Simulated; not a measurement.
**³⁵Cl nuclear quadrupole resonance in SnH8N2Cl6**

Cell: an entry of the Crystallography Open Database (COD), its atoms then relaxed with PBE in this cell.

```cif
data_SnH8N2Cl6
_symmetry_space_group_name_H-M 'Fm-3m'
_symmetry_Int_Tables_number 225
_cell_length_a 10.0640
_cell_length_b 10.0640
_cell_length_c 10.0640
_cell_angle_alpha 90.000
_cell_angle_beta 90.000
_cell_angle_gamma 90.000
loop_
_atom_site_label
_atom_site_type_symbol
_atom_site_symmetry_multiplicity
_atom_site_Wyckoff_symbol
_atom_site_fract_x
_atom_site_fract_y
_atom_site_fract_z
Sn Sn 4 a 0.0000 0.0000 0.0000
H H 32 f 0.3092 0.3092 0.3092
N N 8 c 0.2500 0.2500 0.2500
Cl Cl 24 e 0.5000 0.2449 0.5000
```

One atom of each set is listed; the run and its k-mesh use a cell of 17 atoms with edges of 7.12, 7.12, 7.12 Å.

All values are calculated (DFT, PBE, plane waves and PAW, scalar-relativistic, 420 eV cutoff, Γ-centred 5×5×5 k-points, Fermi–Dirac smearing 0.02 eV), not measured.

³⁵Cl: I = 3/2, Q = -81.12 mb (year-2017 value). Static lattice, zero field.

(1) Predict the zero-field ³⁵Cl lines of each site.

(2) And for ³⁷Cl (I = 3/2, Q = -63.93 mb) on Cl?

Results:

(1) For I = 3/2 there is one line, ν = (|C_Q|/2)(1 + η²/3)^½.

| site | atoms | V_zz (10²¹ V/m²) | C_Q (MHz) | η | line frequencies (MHz) |
| --- | --- | --- | --- | --- | --- |
| Cl | 6 | 17.01 | -33.4 | 0.00 | 16.7 |

(2) C_Q scales with Q to -26.3 MHz, with lines at 13.1 MHz.

An axis of threefold or higher order runs through Cl, so V_zz lies along it and η is zero.

Without spin–orbit coupling (the program notes it for Sn) the gradients can shift by some per cent, and by up to a factor of two, as the program warns.

Cost: the run behind this (17 atoms in its input) took 11 s (wall time) on one thread of AMD EPYC 9R45 (Zen 5). Launch command: `dft run input.yaml --threads 1 --pin off --max-ram 2560MiB --backend cpu --events-out ev --progress --plain --runs-dir out`. The host was shared, so the time is rough. The program was a development build.
